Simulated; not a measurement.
Take a crystal in which Ta has been replaced by Nb on all its sites, with the cell rescaled by a rough guess (in some cases also distorted within its space group) and nothing relaxed:

```
CELL_PARAMETERS angstrom
3.09474 0.00000 0.00000
-1.54737 2.68012 0.00000
0.00000 0.00000 4.84807
ATOMIC_POSITIONS crystal
Nb 0.00000 0.00000 0.00000
Nb 0.00000 0.00000 0.50000
N 0.33333 0.66667 0.25000
N 0.66667 0.33333 0.75000
```

All numbers below come from DFT PBE, scalar-relativistic, plane waves, PAW.

Settings: cutoff 420 eV, Γ-centred mesh 15×15×10 on the computed 4-atom cell, Gaussian smearing of 0.10 eV; no spin polarisation.

(1) What pressure does the cell carry?

(2) Is it a metal on this mesh?

(3) What is its energy against the elements in their standard states?

## Answers

(1) The pressure is 50.3 GPa (positive in compression), so the cell would expand.

(2) Yes, a band crosses the Fermi level.

(3) -0.382 eV/atom at this unrelaxed geometry, with the elements in the same functional.

This form isn't the usual stable structure of the compound.

Run times: 3 timed runs behind this needed 4 to 15 s of wall time each, on one thread (processor not recorded). Among them: PBE single point, 15 s. Launch command of the longest: `dft run input.yaml --threads 1 --pin off --max-ram 1331MiB --backend cpu --events-out ev --progress --plain --runs-dir out`. The program was a development build.
